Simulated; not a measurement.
Write the native input for the program that does the following.

```yaml
Task: single point
Functional: PBE
Potentials_or_basis: built-in PAW
Cutoff: "420 eV (not typed: the program's choice for these potentials)"
k_mesh: 10 × 10 × 10
Occupations: gaussian, width 0.03 eV
Spin: no spin polarisation
```

The system is NbC (Niobocarbide).

```
Nb C
1.0
     0.00000    2.23455    2.23455
     2.23455    0.00000    2.23455
     2.23455    2.23455    0.00000
Nb C
1 1
Direct
  0.00000 0.00000 0.00000
  0.50000 0.50000 0.50000
```

These files were run (other wordings do the same):

input.yaml

```yaml
crystal:
  lattice:
    - [0.0, 2.23455, 2.23455]
    - [2.23455, 0.0, 2.23455]
    - [2.23455, 2.23455, 0.0]
  atoms:
    - { symbol: Nb, position: [0.0, 0.0, 0.0] }
    - { symbol: C, position: [0.5, 0.5, 0.5] }
hamiltonian:
  xc: pbe
  pseudopotentials: { kind: paw }
kpoints:
  mp_grid: { grid: [10, 10, 10] }
scf:
  occupations: { method: gaussian, width: 0.03 }
output:
  forces: true
  stress: true
  eigenvalues: true
```

Potentials or basis: built-in PAW.

The run is started by

```bash
$ dft run input.yaml --threads 2 --pin off --max-ram 5632MiB --backend cpu --events-out ev --progress --plain --runs-dir out
```

Results of the run:

The pressure is 3.2 GPa and the band gap on the k mesh is none (metal or under the smearing width).

Wall time 0.65 s on 2 threads of Arm Neoverse V1, with other jobs on the host, peak memory 0.27 GiB.
